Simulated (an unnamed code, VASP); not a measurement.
# MoP2 in VASP and in the unnamed code

Contents of INCAR:

```
SYSTEM = MoP2
PREC = Accurate
ENCUT = 520
EDIFF = 1E-6
ISMEAR = 0
SIGMA = 0.1
LREAL = .FALSE.
LASPH = .TRUE.
NELM = 100
ALGO = Normal
ISIF = 2
LWAVE = .FALSE.
LCHARG = .FALSE.
GGA = PE
NBANDS = 33
```

KPOINTS

```
regular mesh
0
G
  6 6 4
  0 0 0
```

The input POSCAR:

```
MoP2
1.0
    1.5816962839     -5.5984783355      0.0000000000
    1.5816962839      5.5984783355      0.0000000000
    0.0000000000      0.0000000000      4.9944228700
Mo P
2 4
Direct
    0.9064749600      0.0935250400      0.4990660400
    0.0935250400      0.9064749600      0.9990660400
    0.5691203000      0.4308797000      0.3802274400
    0.4308797000      0.5691203000      0.8802274400
    0.2996466700      0.7003533300      0.1957075300
    0.7003533300      0.2996466700      0.6957075300
```

Input for the unnamed code:

```yaml
crystal:
  lattice:
    - [1.5816962839, -5.5984783355, 0.0]
    - [1.5816962839, 5.5984783355, 0.0]
    - [0.0, 0.0, 4.99442287]
  atoms:
    - { symbol: Mo, position: [0.90647496, 0.09352504, 0.49906604] }
    - { symbol: Mo, position: [0.09352504, 0.90647496, 0.99906604] }
    - { symbol: P, position: [0.5691203, 0.4308797, 0.38022744] }
    - { symbol: P, position: [0.4308797, 0.5691203, 0.88022744] }
    - { symbol: P, position: [0.29964667, 0.70035333, 0.19570753] }
    - { symbol: P, position: [0.70035333, 0.29964667, 0.69570753] }
basis:
  ecutwfc: 420
kpoints:
  mp_grid: { grid: [6, 6, 4] }
hamiltonian:
  xc: pbe
scf:
  occupations: { method: gaussian, width: 0.1 }
output:
  forces: true
  stress: true
  eigenvalues: true
```

The cell is a database's computed one.

Alike in both runs: task single point; functional PBE; k mesh 6 × 6 × 4; occupations gaussian, width 0.1 eV; no spin polarisation.

|  | VASP | unnamed code |
| --- | --- | --- |
| version | VASP 6.6.1 | unnamed code |
| potentials or method | VASP PAW PBE potentials, release 64 (Mo_sv, P) | scalar-relativistic, plane waves, PAW |
| plane-wave cutoff (eV) | 520 | 420 |
| valence electrons in the cell | 48 | 48 |

```tsv
	VASP	unnamed code	unnamed code less VASP
gap on the k mesh at the Fermi level (eV)	none	none	-
pressure (GPa)	1.3	1.4	0.00
largest component of the traceless stress (GPa)	0.52	0.63	+0.113
rms of the force components (eV/Å)	0.104	0.119	+0.0146
```

Atom by atom the forces differ by 0.020 eV/Å (rms over components). A gap of «none» marks a metal or a gap that the smearing closes.

Run times:

- unnamed code: 3.5 s of wall time on 2 threads of an Arm Neoverse V2, started by `dft run input.yaml --threads 2 --pin off --max-ram 5120MiB --backend cpu --events-out ev --progress --plain --runs-dir out`.

Each time is that of a single run on a shared host, so it is rough. A time includes anything else that the run computed. The unnamed code was a development build. These times show the scale of the cost.
